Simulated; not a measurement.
Geometry optimisation: input, command and trajectory.

```yaml
crystal:
  lattice:
    - [4.341037837, 0.0, 0.0]
    - [-2.1705189185, 3.7594490456, 0.0]
    - [0.0, 0.0, 6.9502279975]
  atoms:
    - { symbol: Bi, position: [0.0, 0.0, 0.0048638082] }
    - { symbol: Te, position: [0.3333333333, 0.6666666667, 0.2577002144] }
    - { symbol: Br, position: [0.6666666667, 0.3333333333, 0.7374359775] }
basis:
  ecutwfc: 420
kpoints:
  mp_grid: { grid: [6, 6, 4] }
hamiltonian:
  xc: pbesol
scf:
  occupations: { method: gaussian, width: 0.02 }
output:
  forces: true
  stress: true
  eigenvalues: true
relax:
  adjacent_minimum: "off"
  f_tol: 0.01
  max_steps: 30
  cell: { stress_tol: 0.1, fix: [volume] }
```

```bash
dft run input.yaml --threads 1 --pin off --max-ram 2560MiB --backend cpu --events-out ev --progress --plain --runs-dir out
```

All numbers below come from an electronic-structure code, DFT PBEsol, scalar-relativistic, plane waves, PAW.

The volume is held at 1.1 times that of the relaxed cell.

Of 6 frames 5 are shown, positions in Å and forces in eV/Å; the SCF threshold varies from step to step. Steps run on the plane waves of an earlier cell, with a Pulay correction in the pressure. The basis is chosen afresh for the last frame, the zero of the energies, and at times for earlier ones too; energy and pressure step there, also at an unchanged geometry.

```xyz
3
Lattice="4.3410 0.0000 0.0000 -2.1705 3.7594 0.0000 0.0000 0.0000 6.9502" Properties=species:S:1:pos:R:3:forces:R:3 pbc="T T T" step=1 free_energy_over_end_meV_per_atom=5.85 pressure_GPa=-1.88
Bi    0.0000    0.0000    0.0338    0.0000    0.0000    0.1340
Te    0.0000    2.5063    1.7911    0.0000    0.0000   -0.3122
Br    2.1705    1.2531    5.1253    0.0000    0.0000    0.1782
3
Lattice="4.3271 0.0000 0.0000 -2.1636 3.7474 0.0000 0.0000 0.0000 6.9950" Properties=species:S:1:pos:R:3:forces:R:3 pbc="T T T" step=2 free_energy_over_end_meV_per_atom=4.56 pressure_GPa=-0.13
Bi    0.0000    0.0000    0.0502    0.0000    0.0000   -0.3644
Te    0.0000    2.4983    1.7099    0.0000    0.0000    0.3804
Br    2.1636    1.2491    5.2348    0.0000    0.0000   -0.0160
3
Lattice="4.3183 0.0000 0.0000 -2.1591 3.7397 0.0000 0.0000 0.0000 7.0238" Properties=species:S:1:pos:R:3:forces:R:3 pbc="T T T" step=3 free_energy_over_end_meV_per_atom=0.55 pressure_GPa=-0.79
Bi    0.0000    0.0000    0.0325    0.0000    0.0000   -0.0222
Te    0.0000    2.4931    1.7527    0.0000    0.0000    0.0084
Br    2.1591    1.2466    5.2386    0.0000    0.0000    0.0137
3
Lattice="4.3051 0.0000 0.0000 -2.1525 3.7283 0.0000 0.0000 0.0000 7.0669" Properties=species:S:1:pos:R:3:forces:R:3 pbc="T T T" step=4 free_energy_over_end_meV_per_atom=0.16 pressure_GPa=-0.70
Bi    0.0000    0.0000    0.0295    0.0000    0.0000    0.0159
Te    0.0000    2.4855    1.7599    0.0000    0.0000   -0.0150
Br    2.1525    1.2428    5.2774    0.0000    0.0000   -0.0008
3
Lattice="4.2898 0.0000 0.0000 -2.1449 3.7150 0.0000 0.0000 0.0000 7.1174" Properties=species:S:1:pos:R:3:forces:R:3 pbc="T T T" step=6 free_energy_over_end_meV_per_atom=0.00 pressure_GPa=-0.56
Bi    0.0000    0.0000    0.0299    0.0000    0.0000    0.0090
Te    0.0000    2.4767    1.7663    0.0000    0.0000   -0.0064
Br    2.1449    1.2383    5.3212    0.0000    0.0000   -0.0026
```

Time: 19 s on 1 thread of Intel(R) Xeon(R) Platinum 8559C (Emerald Rapids) (shared host), peak memory 0.44 GiB.

Spin–orbit coupling is left out, which can shift energies with elements as heavy as these. The cell holds layers, and where no dispersion correction was added their binding is poorly described.